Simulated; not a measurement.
Crystal: Ge2Mo.

```
CELL_PARAMETERS angstrom
-1.66010 1.66010 4.09319
1.66010 -1.66010 4.09319
1.66010 1.66010 -4.09319
ATOMIC_POSITIONS crystal
Mo 0.00000 0.00000 0.00000
Ge 0.33833 0.33833 0.00000
Ge 0.66167 0.66167 0.00000
```

The cell comes from a database or a generator and needn't be the stable form of this composition.

Base run:

- Program: an electronic-structure code
- Functional: PBEsol
- Potentials or basis: all-electron LAPW, scalar-relativistic
- Cutoff: 239 eV
- Density cutoff: 954 eV
- Basis error allowed: 0.002 eV/atom
- k mesh: 11 × 11 × 11
- Occupations: fermi-dirac, width 0.05 eV
- Spin: no spin polarisation

Its results: pressure -2.3 GPa; largest force 0.062 eV/Å.

After a change of settings the same cell gave: pressure -0.8 GPa; largest force 0.094 eV/Å. Which change was it?
A. basis error allowed from 0.002 eV/atom to 0.001 eV/atom
B. k mesh from 11 × 11 × 11 to 7 × 7 × 7; occupations from fermi-dirac, width 0.05 eV to fermi-dirac, width 0.03 eV
C. potentials or basis from all-electron LAPW, scalar-relativistic to all-electron LAPW, inner shells corrected to Dirac's equation
D. potentials or basis from all-electron LAPW, scalar-relativistic to all-electron LAPW, non-relativistic

D.

Caveats: relativity is left out, which matters for the heavier elements (some runs).

Not every run made on this cell is shown here.

Run times: 7 timed runs behind this (inputs of 3 atoms) took 9.9 to 41 s of wall time each (median 32 s), on 2 threads of various Arm Neoverse and Intel Xeon processors. For example: PBEsol single point (2 runs), 9.9 to 41 s each; PBEsol band structure (3 runs), 32 s each. Each time covers all that its run computed. The hosts were shared with other jobs. The program was a development build.
